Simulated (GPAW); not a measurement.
A calculation with GPAW 26.7.0 of VRu (ASE script, structure typed inline):

File run.py:

```python
from ase import Atoms
from ase.dft.bandgap import bandgap
from ase.io import write
from ase.units import Bohr, GPa
from gpaw import GPAW, PW
from gpaw.elf import elf_from_dft_calculation

atoms = Atoms(['Ru', 'V'],
              cell=[[2.99, 0.0, 0.0],
                    [0.0, 2.99, 0.0],
                    [0.0, 0.0, 2.99]],
              scaled_positions=[[0.0, 0.0, 0.0],
                                [0.5, 0.5, 0.5]],
              pbc=True)
atoms.set_initial_magnetic_moments([1.0, 2.0])

calc = GPAW(mode=PW(600),
            xc='PBE',
            kpts={'size': (9, 9, 9), 'gamma': True},
            occupations={'name': 'fermi-dirac', 'width': 0.05},
            nbands=28,
            convergence={'density': 1e-05, 'energy': 1e-05},
            maxiter=150,
            txt='gpaw.txt')
atoms.calc = calc
energy = atoms.get_potential_energy()
forces = atoms.get_forces()
stress = atoms.get_stress()
calc.write('gs.gpw')
write('result.traj', atoms)
print(f'Energy: {energy:.6f} eV')
print('Forces (eV/A):')
print(forces.round(4))
print('Stress (GPa):', (stress / GPa).round(3))
print('Moments:', calc.get_magnetic_moments().round(3))
print('Fermi level:', round(calc.get_fermi_level(), 4), 'eV')
print(f'Gap: {bandgap(calc)[0]:.4f} eV, direct: {bandgap(calc, direct=True)[0]:.4f} eV')

# fields on the real-space grid
write('density.cube', atoms, data=calc.get_pseudo_density() * Bohr**3)
write('potential.cube', atoms, data=calc.get_electrostatic_potential())
write('spin.cube', atoms, data=(calc.get_pseudo_density(spin=0) - calc.get_pseudo_density(spin=1)) * Bohr**3)
write('elf.cube', atoms, data=elf_from_dft_calculation(calc).data)
```

Potentials or basis: GPAW PAW data sets (gpaw-data 1.2.1), pw.

Command:

```console
$ OMP_NUM_THREADS=1 python run.py
```

**Question.** Write the same calculation in another form: native input, structure from a POSCAR.

**Answer.** As run:

The input run.py:

```python
from ase.io import read
from gpaw import PW
from gpaw.dft import DFT

atoms = read('POSCAR')
atoms.set_initial_magnetic_moments([1.0, 2.0])

dft = DFT(atoms,
          mode=PW(600),
          xc='PBE',
          kpts={'size': (9, 9, 9), 'gamma': True},
          occupations={'name': 'fermi-dirac', 'width': 0.05},
          nbands=28,
          convergence={'density': 1e-05, 'energy': 1e-05},
          maxiter=150,
          txt='gpaw.txt')
print(f'Energy: {dft.calculate_energy():.6f} eV')
print('Forces (eV/A):')
print(dft.calculate_forces().round(4))
print('Stress (eV/A^3):', dft.calculate_stress().round(6))
print('Moments:', dft.magmoms()[1].round(3))
dft.write_gpw_file('gs.gpw')
```

POSCAR

```
VRu
1.0
    2.9900000000      0.0000000000      0.0000000000
    0.0000000000      2.9900000000      0.0000000000
    0.0000000000      0.0000000000      2.9900000000
Ru V
1 1
Direct
    0.0000000000      0.0000000000      0.0000000000
    0.5000000000      0.5000000000      0.5000000000
```

Potentials or basis: GPAW PAW data sets (gpaw-data 1.2.1), pw.

Launch:

```bash
$ OMP_NUM_THREADS=1 python run.py
```

Both were run:

|  | ASE script, structure typed inline | native input, structure from a POSCAR |
| --- | --- | --- |
| Pressure | 5.4 GPa | 5.4 GPa |
| Band gap on the k mesh | none (metal or under the smearing width) | none (metal or under the smearing width) |
| Net moment | 0.54 μB per cell | 0.54 μB per cell |
| Site moments | Ru -0.04; V +0.51 μB | Ru -0.04; V +0.51 μB |

Keys that steer only the numerical path or the files written may differ.

Of two timed runs behind this (PBE single point; inputs of 2 atoms), the shorter took 47 s of wall time and the longer 54 s, on one thread of Arm Neoverse V1 or Arm Neoverse V2. The hosts were shared, so the times are rough.
